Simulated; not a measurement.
## AgI: from supercell energies to defect levels (I interstitial)

The calculation used DFT PBE, scalar-relativistic, plane waves, PAW. Run with 420 eV cutoff, 2×2×2 k-mesh, shifted by half a step, Gaussian smearing of 0.01 eV, collinear spin in charge 0 alone.

Host crystal, relaxed:

```xyz
2
Lattice="-2.3424 2.3424 3.3169 2.3424 -2.3424 3.3169 2.3424 2.3424 -3.3169" Properties=species:S:1:pos:R:3 pbc="T T T"
Ag    2.3424    0.0000    1.6585
I     0.0000    0.0000    0.0000
```

The I interstitial was set at (0.500, 0.500, 0.000) of the host cell, in a supercell of 32 sites (1165 Å³), relaxed at fixed cell in each charge q. The host's Kohn–Sham gap is 1.34 eV and its static dielectric constant 7.5 (mean). For each charge: the supercell's free energy over the neutral one with q electrons exchanged at the valence band top, F(q) − F(0) + qE_v; the image-charge term; and the term that aligns the potential far from the defect with the host's.

Spin-orbit coupling is left out, which matters for the bands and energies of heavy elements.

```json
{"q": "0", "F(q) − F(0) + qE_v (eV)": "0.000", "image charge (eV)": "0.000", "alignment (eV)": "0.000"}
{"q": "-1", "F(q) − F(0) + qE_v (eV)": "0.544", "image charge (eV)": "0.264", "alignment (eV)": "-0.332"}
```

Task: Add the terms and find the levels between neighbouring charges, ε(q/q′) = [A(q′) − A(q)]/(q − q′), with and without the two corrections.

Result: A(q): 0.000 eV for 0, 0.476 eV for -1.
```json
{"level": "(0/-1)", "corrected (eV over E_v)": "0.48", "uncorrected (eV)": "0.54"}
```

As a check, a point charge in a simple cubic cell of this volume has q²αe²/(2εL) = 0.259 q² eV (e² = 14.40 eV Å, α = 2.837, L = 10.52 Å); the shape of the real cell can change it somewhat. The term grows as q², so it pushes donor levels down and acceptor levels up. The program doubts the alignment for q = -1, so levels beside it are uncertain by about that term.

Task: Which of these charges is lowest with the Fermi level at the valence band top, at mid-gap and at the conduction band bottom?

Result: The line A(q) + qE_F that lies lowest gives the charge: 0 at E_F = 0.00 eV, -1 at E_F = 0.67 eV, -1 at E_F = 1.34 eV. In charge 0 the cell has partly filled levels, from a carrier spread over the host's bands, a defect level that the small cell broadens into a band, or a degenerate defect level that the symmetric start can't split, so the levels beside it are doubtful. Charges beyond those computed could lie lower near the band edges.

Task: The neutral defect forms at 1.72 eV with atoms taken from and returned to the elements. What are the formation energies at those three Fermi levels, and what share of sites would hold the defect at 1200 K with E_F at mid-gap, if the host still stood at that temperature?

Result: E_f = E_f(0) + A(q) + qE_F = 1.72, 1.52, 0.85 eV. In the dilute limit the share is exp(−E_f/k_BT) = exp(−1.523/0.1034) = 4.0×10⁻⁷, leaving out degeneracy and vibrational entropy. This is the I-rich limit; a poorer supply of I, or a competing compound of it, raises E_f. The small cell and the narrow Kohn–Sham gap leave errors of tenths of an eV or more, which change the share by orders of magnitude.

Cost: 5 of the runs behind this took 4.6 s to 5.4 min of wall time each (median 19 s), on 1 to 4 threads (processor not recorded). Of these: PBE single point (32 atoms), 19 s on 4 threads; PBE relaxation (2 runs, 33 atoms), 88 s to 5.4 min each on 4 threads. Each time covers all that its run computed. The program was a development build.
